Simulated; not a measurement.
CH3F in its lowest state found on the top face of a (111) slab of LiF (Fm-3m (No. 225)), 6 planes, outer planes Li (top) and F (bottom); 1 a cell of 28.65 Å², its atoms last:

```yaml
crystal:
  lattice:
    - [5.75170, 0.00000, 0.00000]
    - [-2.87585, 4.98112, 0.00000]
    - [0.00000, 0.00000, 25.62161]
  atoms:
    - { symbol: F, position: [0.16667, 0.33333, 0.31224] }
    - { symbol: F, position: [0.16667, 0.83333, 0.31224] }
    - { symbol: F, position: [0.66667, 0.33333, 0.31224] }
    - { symbol: F, position: [0.66667, 0.83333, 0.31224] }
    - { symbol: Li, position: [0.33333, 0.16667, 0.35806] }
    - { symbol: Li, position: [0.33333, 0.66667, 0.35806] }
    - { symbol: Li, position: [0.83333, 0.16667, 0.35806] }
    - { symbol: Li, position: [0.83333, 0.66667, 0.35806] }
    - { symbol: F, position: [0.50000, 0.50000, 0.40388] }
    - { symbol: F, position: [0.50000, 0.00000, 0.40388] }
    - { symbol: F, position: [0.00000, 0.50000, 0.40388] }
    - { symbol: F, position: [0.00000, 0.00000, 0.40388] }
    - { symbol: Li, position: [0.66680, 0.33319, 0.43729] }
    - { symbol: Li, position: [0.66685, 0.83335, 0.43738] }
    - { symbol: Li, position: [0.16664, 0.33315, 0.43738] }
    - { symbol: Li, position: [0.16671, 0.83328, 0.43747] }
    - { symbol: F, position: [0.83268, 0.66797, 0.49884] }
    - { symbol: F, position: [0.83238, 0.16766, 0.50127] }
    - { symbol: F, position: [0.33222, 0.66781, 0.49882] }
    - { symbol: F, position: [0.33209, 0.16736, 0.49884] }
    - { symbol: Li, position: [0.00129, 0.50553, 0.53279] }
    - { symbol: Li, position: [0.00133, 0.99874, 0.53294] }
    - { symbol: Li, position: [0.49905, 0.50098, 0.52951] }
    - { symbol: Li, position: [0.49451, 0.99873, 0.53279] }
    - { symbol: C, position: [0.16673, 0.83321, 0.64642] }
    - { symbol: F, position: [0.16559, 0.83452, 0.58909] }
    - { symbol: H, position: [0.95507, 0.73817, 0.65779] }
    - { symbol: H, position: [0.26167, 0.71567, 0.65725] }
    - { symbol: H, position: [0.28419, 0.04475, 0.65776] }
```

Theory: DFT PBE, scalar-relativistic, plane waves, PAW. Settings: cutoff 420 eV, Γ-centred mesh 3×3×1 on the computed 29-atom cell, Gaussian smearing of 0.05 eV; no spin polarisation. The cell repeats along c with a dipole correction in the vacuum.

The clean top face has a work function of 4.04 eV. Adsorption changes the slab's dipole along +c by Δp = +0.3104 e·Å a cell (+1.49 D an adsorbate).

(1) What change of work function does the Helmholtz equation give?

(2) How does that compare with the calculation?

(3) What does the sign say about the electrons?

Spin polarisation was left out, and a magnetic state may lie lower.

Answers

(1) A sheet of dipoles makes a step in an electron's potential energy of −e·Δp/(ε0·A), and e/ε0 = 180.95 eV·Å for Δp in e·Å: −180.95 × (0.3104)/28.65 = -1.96 eV. This is the change of φ(top) − φ(bottom). If the bottom face is unmoved, φ(top) becomes 2.08 eV.

(2) φ(top) changes by -1.96 eV and φ(bottom) by 0.00 eV, so their difference changes by -1.96 eV. The bottom face hardly moves.

(3) The change of dipole points out of the surface, so the work function falls. The molecule's own dipole can set this sign. Δp also holds the adsorbate's own dipole and the moves of the surface atoms, so it isn't a charge transfer alone.

Wall time of the runs, where recorded: PBE cell relaxation (2 atoms), 5.1 s on one thread; PBE single point (3 runs, 5 to 29 atoms), 3.9 to 34 s each on 2 threads; PBE relaxation (5 runs, 5 to 29 atoms), 22 s to 7.7 min each on 2 to 4 threads. They ran on various Arm Neoverse and Intel Xeon processors. Launch command of the longest: `dft run input.yaml --threads 2 --pin off --max-ram 5120MiB --backend cpu --events-out ev --progress --plain --runs-dir out`. The times give a sense of scale, and aren't a controlled comparison. The hosts were shared, and the program was a development build.
